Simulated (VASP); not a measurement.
# KSPACING_OPT for one kind of calculation, how far the need varies

VASP 6.6.1, density of states at the Fermi level. Wanted: states at the Fermi level within 5 %; Fermi level on the dense mesh within 0.02 eV.

How a row was found: one setting at a time is tightened, the rest of the input stays as it is, and the loosest value from which all tighter runs agree with the tightest within half of the tolerance is taken.

| Material | Functional | States at the Fermi level: KSPACING_OPT | Fermi level on the dense mesh: KSPACING_OPT |
|---|---|---|---|
| Y (P6_3/mmc) | PBEsol | 0.075 | 0.28 |
| Tc (P6_3/mmc) | r2SCAN | 0.075 | 0.14 |
| Nb (Im-3m) | PBEsol | 0.1 | 0.16 |
| Ag (Fm-3m) | PBE | 0.1 | 0.1 |
| Pt (Fm-3m) | PBE | 0.2 | 0.14 |
| Ru (P6_3/mmc) | PBE | 0.2 | 0.28 |
| ZnAu (Pm-3m) | LDA | 0.2 | 0.14 |
| Pd (Fm-3m) | PBEsol | 0.25 | 0.16 |

## The tuned input of one series: Y (P6_3/mmc), density of states at the Fermi level

PBEsol, density of states on a second, denser mesh; PAW potentials Y_sv (PBE set).

INCAR:
```
SYSTEM = Y
ALGO = Normal ; EDIFF = 1E-6
ENCUT = 250 ; GGA = PS
ISMEAR = -5 ; KPAR = 2
KPOINTS_OPT_MODE = 1 ; KSPACING_OPT = 0.075
LASPH = .True. ; LCHARG = .False.
LMAXMIX = 4 ; LREAL = .False.
LWAVE = .False. ; NBANDS = 20
NEDOS = 1001 ; NELM = 120
PREC = Accurate ; SIGMA = 0.05
```

KPOINTS:
```
Automatic mesh
0
Gamma
  6 6 4
  0 0 0
```

POSCAR:
```
Y
1.0
    3.6474000000      0.0000000000      0.0000000000
   -1.8237000000      3.1587410578      0.0000000000
    0.0000000000      0.0000000000      5.7306000000
Y
2
Direct
    0.6666666667      0.3333333333      0.7500000000
    0.3333333333      0.6666666667      0.2500000000
```

Commands:
```
cat potpaw_PBE.64/Y_sv/POTCAR > POTCAR
mpirun -np 2 vasp_std > vasp.out
```

Wall-clock times: LDA relaxation (2 atoms), 7.1 min; PBE relaxation (3 runs), 5.6 to 11 min each; PBEsol relaxation (3 runs), 3.8 to 23 min each; r2SCAN relaxation (2 atoms), 1.8 h. They ran on 2 MPI ranks of various AMD EPYC and Intel Xeon processors. Each time covers all that its run computed. The hosts were shared, so the times are rough.
